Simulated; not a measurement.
Al$_{2}$Cu: ideal shear of a crystal plane

The calculation used an electronic-structure code, DFT PBEsol, scalar-relativistic, plane waves, PAW. Settings: plane waves to 420 eV, k-mesh 11×16×4 (Γ-centred), Gaussian smearing 0.15 eV. No spin polarisation. Energies are free energies at this smearing, counted from the undisturbed cell; pressure is positive in compression.

The starting cell (relaxed at this level; it needn't be the usual structure):

```
CELL_PARAMETERS angstrom
0.00000 -4.08417 0.00000
0.00000 0.00000 -2.84639
12.25252 0.00000 0.00000
ATOMIC_POSITIONS crystal
Al 0.00000 0.50000 0.08332
Al 0.00000 0.50000 0.41665
Al 0.00000 0.50000 0.74998
Al 0.50000 0.50000 0.91665
Al 0.50000 0.50000 0.24998
Al 0.50000 0.50000 0.58332
Cu 0.00000 0.00000 0.24998
Cu 0.00000 0.00000 0.58332
Cu 0.00000 0.00000 0.91665
```

The cut lies on the cell's a–b face, a (1 0 0) plane (indices in the standard cell, whose axes needn't be the Cartesian ones shown) of area 11.63 Å², between layers 2.04 Å apart. Vector c is tilted by f times 1·a − 1·b (length 4.978 Å) with the atoms' Cartesian places fixed: one unrelaxed fault a cell. The traction is dγ/du, the slope of γ against the slip u in Å. Some rows repeat others by symmetry and weren't run.

```
     f  γ (mJ/m²) traction (GPa)
0.0000          0             0.0
0.1000        232             8.3
0.2000        671             7.6
0.3000        874             0.2
0.4000        740            -4.1
0.5000        612             0.0
0.6000        740             4.1
0.7000        874            -0.2
0.8000        671            -7.6
0.9000        232            -8.3
```

Problem. Read off the first barrier and the stress needed to climb it, and compare with Frenkel's sinusoid.

Solution. The first sampled maximum lies at f = 0.300, a slip of 1.49 Å, with γ ≈ 874 mJ/m², which stands in for the unstable fault energy γ_us, and the steepest sampled slope before it is 8.3 GPa. A sinusoid γ = γ_us sin²(πu/λ) with its maximum there has λ = 2.99 Å and a largest slope πγ_us/λ = 9.2 GPa (1 mJ/m² per Å = 0.01 GPa). The stand-in is too high: the stress and forces give a traction of 12.2 GPa across the line at this point, so it is no saddle, and slip that bends off the line crosses lower.

Problem. Is there a metastable fault on this line?

Solution. The samples dip to a local minimum of 612 mJ/m² at f = 0.500. If it survives relaxation and slip across the line, it is a planar fault that lets a dislocation split into partials, more widely the lower its energy (an antiphase boundary, where the slip puts unlike atoms in each other's places).

The cut is rigid; relaxing the faces lowers these energies and usually the stresses.

In a metal these slopes depend on the k mesh and the smearing.

Cost: 6 runs of about 17 core-minutes in all, on Intel Xeon Processor @ 2.70GHz (shared hosts).